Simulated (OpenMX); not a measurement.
Crystal: CuO (Tenorite).

```
Cu O
1.0
     2.34185   -1.71130    0.00000
     2.34185    1.71130    0.00000
    -0.85003    0.00000    5.05787
Cu O
2 2
Direct
  0.50000 0.00000 0.50000
  0.00000 0.50000 0.00000
  0.41840 0.58160 0.75000
  0.58160 0.41840 0.25000
```

Base run:

- Program: OpenMX 3.8.5
- Functional: PBE
- Potentials or basis: OpenMX 2013 PBE set, Cu6.0H-s3p2d2, O6.0-s2p2d1, grid cutoff 500 Ry
- k mesh: 11 × 11 × 5
- Occupations: fermi-dirac, width 0.05 eV
- Spin: no spin polarisation

Its results: pressure 8.7 GPa; largest force 0.165 eV/Å.

Task: The run is repeated on the same cell with these changes: potentials or basis from OpenMX 2013 PBE set, Cu6.0H-s3p2d2, O6.0-s2p2d1, grid cutoff 500 Ry to OpenMX 2013 PBE set, Cu6.0H-s3p2d2f1, O6.0-s3p2d2, grid cutoff 500 Ry. What comes out?

Result: Pressure 7.6 GPa; largest force 0.180 eV/Å.

Caveats: the basis of atomic orbitals isn't converged, which shifts pressures, moduli and gaps; the run has no spin polarisation.

Not every run made on this cell is shown here.

Wall-clock times with 4 atoms in the input: PBE single point, 3.4 min on one thread of Arm Neoverse V1; PBE band structure, 18 min on one thread of Intel Xeon at 2.5 GHz (Skylake/Cascade Lake). Launch command: `openmx CuO.dat -nt 1 > CuO.std`. This isn't a like-for-like benchmark. The hosts were shared with other jobs.
